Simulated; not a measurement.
# ScF3 under changes of volume

One of the cells (16.150 Å³/atom); the others are scaled copies at fixed shape and fractional positions:

```
Sc F
1.0
     4.01245    0.00000    0.00000
     0.00000    4.01245    0.00000
     0.00000    0.00000    4.01245
Sc F
1 3
Cartesian
  0.0000 0.0000 0.0000
  0.0000 0.0000 2.0062
  0.0000 2.0062 0.0000
  2.0062 0.0000 0.0000
```

| Quantity | Value |
| --- | --- |
| Program | unnamed code |
| Functional | PBE |
| Potentials or basis | PseudoDojo standard (PBE files) |
| Cutoff | 1143 eV |
| Density cutoff | 4572 eV |
| k mesh | 7 × 7 × 7 |
| Occupations | fermi-dirac, width 0.05 eV |
| Spin | no spin polarisation |

```tsv
volume (Å³/atom)	energy over the lowest point (meV/atom)	pressure (GPa)	gap on the mesh (eV)
15.181	47.63	10.8	6.72
15.504	?	?	?
15.827	14.95	5.6	6.50
16.150	5.89	3.4	6.40
16.473	1.05	1.4	6.29
16.796	0.00	-0.4	6.19
17.119	2.37	-2.0	6.08
```

What does the run at 15.504 Å³/atom give?

Energy over the lowest point 28.69 meV/atom; pressure 8.1 GPa; gap on the mesh 6.61 eV.

Worked out: A Birch-Murnaghan fit of order 3 (a polynomial in V^(-2/3)) to the other rows has its minimum at 16.73 Å³/atom with B0 = V·E''(V) = 90 GPa and B' = 4.4. It gives 28.69 meV/atom at 15.504 Å³/atom, against the run's 28.69, and -dE/dV = 8.1 GPa, against 8.1. A straight line through the other rows of the gap, of slope -5.3 eV per unit of ln V, gives 6.61 eV, against the run's 6.61.

Energies are extrapolated to zero smearing.

Caveats: odd divisions of the mesh miss points on the zone boundary, where band edges often lie, so the gap on the mesh can be too wide.

A mesh can miss the band edges.

Timing: 7 timed runs behind this (PBE single point; inputs of 4 atoms) needed 2 to 2.5 s of wall time each (median 2.1 s), on 2 threads of AMD EPYC 7R43 (Zen 3). Launch command: `dft run input.yaml --threads 2 --pin off --max-ram 5120MiB --backend cpu --events-out ev --progress --plain --runs-dir out`. The hosts were shared with other jobs. The program was a development build.
